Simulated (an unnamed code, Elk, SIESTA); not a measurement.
**One calculation of Ti, 3 ways**

```
Ti
1.0
     0.00000    2.03000    2.03000
     2.03000    0.00000    2.03000
     2.03000    2.03000    0.00000
Ti
1
Direct
  0.00000 0.00000 0.00000
```

This isn't the form of Ti at room conditions, which is hcp.

Alike in all runs: task equation of state; functional PBEsol; k mesh 11 × 11 × 11; occupations fermi-dirac, width 0.05 eV; no spin polarisation; no spin-orbit coupling.

```tsv
program and potentials	plane-wave cutoff (eV)	notes	equilibrium volume (Å³/atom)	bulk modulus (GPa)
unnamed code, all-electron LAPW, scalar-relativistic	-	-	16.65	114.0
Elk, all-electron APW+lo, large basis	-	-	16.65	114.0
SIESTA, files PseudoDojo sr-pbesol-0.4.1-standard, DZP (energy shift 0.003 Ry; two zetas on semicore shells)	-	atomic basis; noisy fit	16.72	115.5
```

The equilibrium volume spans 16.65 (unnamed code, all-electron LAPW, scalar-relativistic) to 16.72 Å³/atom (SIESTA, files PseudoDojo sr-pbesol-0.4.1-standard, DZP (energy shift 0.003 Ry; two zetas on semicore shells)), with all-electron results at 16.65. The bulk modulus spans 114.0 (unnamed code, all-electron LAPW, scalar-relativistic) to 115.5 GPa (SIESTA, files PseudoDojo sr-pbesol-0.4.1-standard, DZP (energy shift 0.003 Ry; two zetas on semicore shells)), with all-electron results at 114.0. Rows in atomic bases carry the error of their basis and grid, which can be large. For a metal such a mesh isn't converged, which the comparison doesn't need.

Differences between rows come from potentials, basis sets and numerical settings, since the functional is the same but for its coding. Runs on potential files found faulty are left out.

Wall time of the runs: PBEsol equation of state in the unnamed code, 16 s on one thread of AMD EPYC 7R13 (Zen 3). The hosts were shared with other jobs. The unnamed code was a development build.
